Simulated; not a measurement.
## Rb2CuPbN6O12, one structure, two calculations

Cell: an entry of the Crystallography Open Database (COD) whose atoms were relaxed with PBE, the cell held.

```cif
data_Rb2CuPbN6O12
_symmetry_space_group_name_H-M 'Fmmm'
_symmetry_Int_Tables_number 69
_cell_length_a 10.6113
_cell_length_b 10.8196
_cell_length_c 10.8296
_cell_angle_alpha 90.000
_cell_angle_beta 90.000
_cell_angle_gamma 90.000
loop_
_atom_site_label
_atom_site_type_symbol
_atom_site_symmetry_multiplicity
_atom_site_Wyckoff_symbol
_atom_site_fract_x
_atom_site_fract_y
_atom_site_fract_z
Rb Rb 8 f 0.7500 0.7500 0.7500
Cu Cu 4 a 0.0000 0.0000 0.0000
Pb Pb 4 b 0.5000 0.5000 0.5000
N5 N 8 h 0.5000 0.2021 0.5000
N7 N 8 g 0.8048 0.5000 0.5000
N9 N 8 i 0.5000 0.5000 0.2024
O11 O 16 n 0.3990 0.5000 0.2623
O15 O 16 m 0.5000 0.2621 0.5990
O19 O 16 o 0.7444 0.5992 0.5000
```

One atom of each set is listed; the run and its k-mesh use a cell of 22 atoms with edges of 7.65, 7.58, 7.58 Å.

First run. Computed with an electronic-structure code: DFT, PBE, plane waves and PAW, scalar-relativistic, collinear spin, 420 eV cutoff, Γ-centred 6×6×6 k-points, Fermi–Dirac smearing 0.05 eV. Start moments as typed (μB): 1 on each Cu, none on the rest.

| site | V_zz (10²¹ V/m²) | η | m (μB) |
| --- | --- | --- | --- |
| Rb | 0.42 | 0.61 | 0.00 |
| Cu | 6.82 | 0.03 | 0.45 |
| Pb | 4.65 | 0.16 | 0.02 |
| N5 | -9.58 | 0.22 | 0.02 |
| N7 | -8.72 | 0.18 | 0.04 |
| N9 | -9.47 | 0.21 | 0.02 |
| O11 | -18.30 | 0.64 | 0.01 |
| O15 | -18.19 | 0.65 | 0.01 |
| O19 | -18.47 | 0.66 | 0.02 |

Second run. The same atoms and settings, except that the functional is r2SCAN and the cutoff is 500 eV.

(1) Given the first result, estimate the second.

Results:

(1) 

```json
{"site": "Rb", "V_zz": "0.59", "η": "0.69", "change of V_zz": "+0.17", "m (μB)": "0.00"}
{"site": "Cu", "V_zz": "17.23", "η": "0.09", "change of V_zz": "+10.41", "m (μB)": "0.53"}
{"site": "Pb", "V_zz": "6.38", "η": "0.19", "change of V_zz": "+1.73", "m (μB)": "0.01"}
{"site": "N5", "V_zz": "-10.38", "η": "0.31", "change of V_zz": "-0.80", "m (μB)": "0.02"}
{"site": "N7", "V_zz": "-9.06", "η": "0.28", "change of V_zz": "-0.34", "m (μB)": "0.05"}
{"site": "N9", "V_zz": "-10.24", "η": "0.30", "change of V_zz": "-0.77", "m (μB)": "0.02"}
{"site": "O11", "V_zz": "-19.15", "η": "0.62", "change of V_zz": "-0.85", "m (μB)": "0.01"}
{"site": "O15", "V_zz": "-19.07", "η": "0.63", "change of V_zz": "-0.88", "m (μB)": "0.01"}
{"site": "O19", "V_zz": "-19.44", "η": "0.65", "change of V_zz": "-0.97", "m (μB)": "0.02"}
```

The largest change of V_zz is on Cu, from 6.82 to 17.23. In per cent, |V_zz| changes by +153 on Cu, +37 on Pb, +4 to +8 on N, +5 on O (all sites that start above 2).

With no gap above 0.1 eV, as in a metal, the gradients can converge slowly in k. Spin–orbit coupling is left out, which by the program's warning shifts gradients at and beside heavy atoms such as Pb by some per cent, and by up to a factor of two. Semilocal functionals can leave a metal where correlation in the d or f shell opens a gap in the real compound, and that would change the values at and beside Cu. All moments are parallel here, as the start or the cell imposes; many such compounds order antiparallel, where fields and spin densities carried over to other atoms largely cancel. The magnetic order is the one that the run reached from its start moments, not necessarily the measured one (the real compound may not order at all).
For the second run: The largest force is 0.6 eV/Å, so the atoms aren't at the calculated equilibrium and relaxing them would move these values. The program didn't check the stability of this electronic state in full, so a lower one may lie near.

Cost: of two timed runs behind this (inputs of 22 atoms), the shorter took 4.4 min of wall time and the longer 4.8 min, on 4 threads of Arm Neoverse V2. Launch command: `dft run input.yaml --threads 4 --pin off --max-ram 8192MiB --backend cpu --events-out ev --progress --plain --runs-dir out`. The hosts were shared, and the program was a development build.
